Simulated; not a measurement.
Runs of the program on LaP. The structure is cubic, space group Fm-3m (No. 225). The conventional cell has a = 6.025 Å, b = 6.025 Å, c = 6.025 Å, α = 90.00°, β = 90.00°, γ = 90.00°. Around La (site symmetry m-3m) lie 6 P at 3.01 Å. P (site symmetry m-3m) has 6 La at 3.01 Å as nearest neighbours.

```csv
task,level,U,cell,cutoff (eV),smearing,gap on the mesh (eV),pressure (GPa),relaxed volume (Å³/atom)
relaxation of cell and atoms,PBEsol+D3(BJ),-,relaxed,-,fermi-dirac 0.05 eV,-,0.0,25.78
single point,RPBE+D4,-,as given,152,gaussian 0.05 eV,none,-0.7,-
relaxation of cell and atoms,LDA+U,La f U = 8 eV,relaxed,-,gaussian 0.01 eV,none,0.0,26.54
band structure,LDA,-,as given,151,fermi-dirac 0.05 eV,-,(a),-
```

Alike in all rows: potentials or basis all-electron LAPW, scalar-relativistic; no spin polarisation; k mesh 8 × 8 × 8; basis error allowed 0.001 eV/atom.

Q: Fill in the values left out.

A: (a) -3.2.

Caveats: pairwise dispersion overbinds metals, which lowers pressure and volume (some runs); U is the effective U less J, on atomic orbitals that reach past the spheres (some runs); U without spin polarisation on a metal has little footing (some runs); the U is typed as a test and isn't derived for this compound (some runs); spin-orbit coupling is left out, which moves the levels of the heavy elements (some runs).

A k mesh can miss the band edges, and the runs leave out spin-orbit coupling on La.

A gap of «none» marks a metal or a gap under the smearing width.

Runs at the PBE level aren't shown here.

Wall time of the runs with 2 atoms in the input: RPBE+D4 single point, 3.4 s; LDA band structure, 4.6 s; PBEsol+D3(BJ) cell relaxation, 11 s; LDA+U cell relaxation, 14 s. They ran on 2 threads of Arm Neoverse V1. Launch command: `dft run input.yaml --threads 2 --pin off --max-ram 6144MiB --backend cpu --events-out ev --progress --plain --runs-dir out`. Each time covers all that its run computed. The hosts were shared, so the times are rough. The program was a development build.
